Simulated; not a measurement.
# Sr₂NCl: pressure against volume, fitted

```yaml
crystal:
  lattice:
    - [1.94430, 1.12254, 6.96590]
    - [-1.94430, 1.12254, 6.96590]
    - [0.00000, -2.24508, 6.96590]
  atoms:
    - { symbol: Sr, position: [0.23080, 0.23080, 0.23080] }
    - { symbol: Sr, position: [0.76920, 0.76920, 0.76920] }
    - { symbol: N, position: [0.50000, 0.50000, 0.50000] }
    - { symbol: Cl, position: [0.00000, 0.00000, 0.00000] }
```

Atom numbers follow the list: Sr1, Sr2, N3, Cl4.

Conventional cell: a = 3.889 Å, b = 3.889 Å, c = 20.898 Å, α = 90.00°, β = 90.00°, γ = 120.00°. Sr (atom 1) is surrounded by 3 N at 2.61 Å. Around N (atom 3) lie 6 Sr at 2.61 Å. Cl (atom 4) has 6 Sr at 3.10 Å as nearest neighbours.

The cell is COD entry 1528370, as deposited and not checked against the literature; nothing was relaxed.

These are results of an electronic-structure code, DFT, PBEsol, all-electron LAPW, scalar-relativistic, not measurements.

Sampling and basis: a Γ-centred 9×9×9 k mesh, Fermi–Dirac smearing of 0.02 eV, basis error target 1 meV/atom, no spin polarisation.

The cell is scaled evenly. Fractional coordinates are held (clamped ions).

```json
{"V (Å³/atom)": "21.437", "P (GPa)": "2.58"}
{"V (Å³/atom)": "22.349", "P (GPa)": "-0.08"}
{"V (Å³/atom)": "22.577", "P (GPa)": "-0.66"}
{"V (Å³/atom)": "22.805", "P (GPa)": "-1.21"}
{"V (Å³/atom)": "23.033", "P (GPa)": "-1.72"}
{"V (Å³/atom)": "23.261", "P (GPa)": "-2.21"}
{"V (Å³/atom)": "23.717", "P (GPa)": "-3.11"}
{"V (Å³/atom)": "24.174", "P (GPa)": "-3.91"}
```

Problem. Fit a third-order Birch–Murnaghan curve to the pressures.

Solution. P = (3B0/2)(y^(7/2) − y^(5/2))[1 + (3/4)(B0′ − 4)(y − 1)] with y = (V0/V)^(2/3) fits within 0.01 GPa for V0 = 22.317 Å³/atom, B0 = 58.6 GPa and B0′ = 4.49.

Problem. Predict the pressure at the withheld volume, 21.893 Å³/atom.

Solution. There y = 1.0129, so the fit gives 1.17 GPa; the run gave 1.17 GPa.

Run times: 9 timed runs behind this (inputs of 4 atoms) needed 34 s to 1.9 min of wall time each (median 71 s), on one thread of various Arm Neoverse and Intel Xeon processors. Launch command: `dft run input.yaml --threads 1 --pin off --max-ram 4096MiB --backend cpu --events-out ev --progress --plain --runs-dir out`. The hosts were shared with other jobs. The program was a development build.
